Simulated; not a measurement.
## GeSe: band structure with HSE03

GeSe:

```xyz
2
Lattice="0.0000 2.8085 2.8085 2.8085 0.0000 2.8085 2.8085 2.8085 0.0000" Properties=species:S:1:pos:R:3 pbc="T T T"
Se    2.8085    2.8085    2.8085
Ge    0.0000    0.0000    0.0000
```

Measurements of this composition are mostly on another form, of space group No. 62.

* Program: an electronic-structure code
* Task: band structure
* Functional: HSE03
* Potentials or basis: built-in PAW
* Cutoff: 420 eV (not typed: the program's choice for these potentials)
* k mesh: 4 × 4 × 4
* Occupations: fermi-dirac, width 0.05 eV
* Spin: no spin polarisation
* Path: [["G", "X", "W", "K", "G", "L", "U", "W", "L", "K"], ["U", "X"]]
* Points for each segment of the path: 4

```json
{
 "Pressure": "-0.4 GPa",
 "Band gap along the path": "0.03 eV, direct"
}
```

Levels at the corners of the path, in eV from the Fermi level:
```
point  band 11  band 12  band 13  band 14  band 15  band 16  band 17  band 18  band 19  band 20
    Γ   -16.66    -6.04    -2.88    -2.88    -2.88     4.40     4.40     4.40     6.16     6.16
    X   -14.65    -8.18    -7.33    -4.90    -4.90     2.81     6.07     6.07     7.49    11.31
    W   -14.53    -9.37    -6.35    -6.35    -1.33     1.17     5.81     5.81     7.65     7.65
    K   -14.59    -9.46    -6.81    -4.30    -3.57     3.72     3.81     5.46     6.67    10.54
    Γ   -16.66    -6.04    -2.88    -2.88    -2.88     4.40     4.40     4.40     6.16     6.16
    L   -15.00   -10.71    -2.65    -2.65    -0.01     0.01     0.61     0.61     9.77    11.34
    U   -14.59    -9.46    -6.81    -4.30    -3.57     3.72     3.81     5.46     6.67    10.54
    W   -14.53    -9.37    -6.35    -6.35    -1.33     1.17     5.81     5.81     7.65     7.65
    L   -15.00   -10.71    -2.65    -2.65    -0.01     0.01     0.61     0.61     9.77    11.34
    K   -14.59    -9.46    -6.81    -4.30    -3.57     3.72     3.81     5.46     6.67    10.54
    U   -14.59    -9.46    -6.81    -4.30    -3.57     3.72     3.81     5.46     6.67    10.54
    X   -14.65    -8.18    -7.33    -4.90    -4.90     2.81     6.07     6.07     7.49    11.31
```

Run time: 31 s on 1 × NVIDIA H100 80GB HBM3 with 2 threads of AMD EPYC 7R13 Processor (Zen 3), on a shared host, peak memory 1.6 GiB.

Caveat: the k mesh is coarse (spacing up to 0.48 Å⁻¹), so the values aren't converged, least of all with exact exchange; the PAW data sets come from PBE, with cores solved anew for the run's functional, which leaves a small shift of forces and pressure; the thresholds are loose for stress.
